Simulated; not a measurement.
Write the native input for the program that does the following.

```
Task                : band structure
Functional          : r2SCAN
Potentials or basis : all-electron LAPW, scalar-relativistic
Cutoff              : 264 eV (chosen from the basis error)
Basis error allowed : 0.002 eV/atom
k mesh              : 8 × 8 × 5
Occupations         : fermi-dirac, width 0.05 eV
Spin                : no spin polarisation
```

The system is ZnS (Wurtzite-2H).

```
CELL_PARAMETERS angstrom
3.81100 0.00000 0.00000
-1.90550 3.30042 0.00000
0.00000 0.00000 6.23400
ATOMIC_POSITIONS crystal
Zn 0.66667 0.33333 0.50000
Zn 0.33333 0.66667 0.00000
S 0.66667 0.33333 0.88500
S 0.33333 0.66667 0.38500
```

The input as run:

input.yaml

```yaml
crystal:
  lattice:
    - [3.811, 0.0, 0.0]
    - [-1.9055, 3.3004228138, 0.0]
    - [0.0, 0.0, 6.234]
  atoms:
    - { symbol: Zn, position: [0.6666666667, 0.3333333333, 0.5] }
    - { symbol: Zn, position: [0.3333333333, 0.6666666667, 0.0] }
    - { symbol: S, position: [0.6666666667, 0.3333333333, 0.885] }
    - { symbol: S, position: [0.3333333333, 0.6666666667, 0.385] }
kpoints:
  mp_grid: { grid: [8, 8, 5] }
  band_path:
    path:
      - [0.0, 0.0, 0.0]
      - [0.5, 0.0, 0.0]
      - [0.3333333333, 0.3333333333, 0.0]
      - [0.0, 0.0, 0.0]
      - [0.0, 0.0, 0.5]
      - [0.5, 0.0, 0.5]
      - [0.3333333333, 0.3333333333, 0.5]
      - [0.0, 0.0, 0.5]
    npoints: 8
scf:
  occupations: { method: fermi_dirac, width: 0.05 }
hamiltonian:
  xc: r2scan
  pseudopotentials: { kind: all_electron, lapw: { basis_error: 0.002 } }
output:
  forces: true
  stress: true
  eigenvalues: true
```

Potentials or basis: all-electron LAPW, scalar-relativistic.

The run is started by

```bash
$ dft run input.yaml --threads 2 --pin off --max-ram 8192MiB --backend cpu --events-out ev --progress --plain --runs-dir out
```

Results of the run:

The pressure is 0.2 GPa and the largest force is 0.318 eV/Å. The band gap on the k mesh is 2.83 eV, direct. The band gap along the path is 2.82 eV, direct.

Wall time 51 s on 2 threads of AMD EPYC 7R43 64-Core Processor (Zen 3), with other jobs on the host, peak memory 0.47 GiB.
